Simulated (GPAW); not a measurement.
# SmAg in GPAW: convergence with plane-wave cutoff (eV)

SmAg:

```
CELL_PARAMETERS angstrom
3.67300 0.00000 0.00000
0.00000 3.67300 0.00000
0.00000 0.00000 3.67300
ATOMIC_POSITIONS crystal
Sm 0.50000 0.50000 0.50000
Ag 0.00000 0.00000 0.00000
```

| Property | Result |
| --- | --- |
| Program | GPAW 26.7.0 |
| Task | convergence study |
| Functional | PBE |
| Potentials or basis | GPAW PAW data sets (gpaw-data 1.2.1) |
| Cutoff | 300 eV |
| Basis | pw |
| k mesh | 6 × 6 × 6 |
| Occupations | fermi-dirac, width 0.05 eV |
| Spin | collinear spin, ferromagnetic start |
| Starting moments | [5.0, 0.0] μB |

These are the settings of the first run; the series varies plane-wave cutoff (eV), with any setting tied to it.

Hardware: 1 thread of Arm Neoverse V1, on a shared host.

Question: The values tried are 300, 350, 400, 500, 600, 700, 800, 1000, 1200, loosest first. From which on does the largest site moment stay within 0.02 μB of the tightest run that finished?

Answer: From 400 on.

```tsv
plane-wave cutoff (eV)	energy less the tightest run, at zero smearing (meV/atom)	pressure (GPa)	largest site moment (μB)	SCF cycles	CPU time (s)	peak memory (GiB)
300	245.95	2.41	5.53	16	29	0.16
350	157.56	1.94	5.55	16	31	0.17
400	78.98	2.47	5.56	16	47	0.18
500	16.13	4.39	5.57	16	45	0.19
600	11.97	4.63	5.57	16	71	0.21
700	5.96	4.54	5.57	16	87	0.23
800	2.29	4.70	5.57	16	94	0.25
1000	1.16	4.69	5.57	16	130	0.29
1200	0.00	4.74	5.57	16	170	0.34
```

Against the tightest run, the pressure stays within 0.1 GPa from 800 on. Not settled before the last step: the energy (to 1 meV/atom). The tightest run that finished is the yardstick and may itself not be fully converged.

Caveat, for the tightest run too: one-centre terms of the f shell are cut off; the magnetic or orbital state may not be the lowest. The state reached can hang on the start; a lower one may exist.
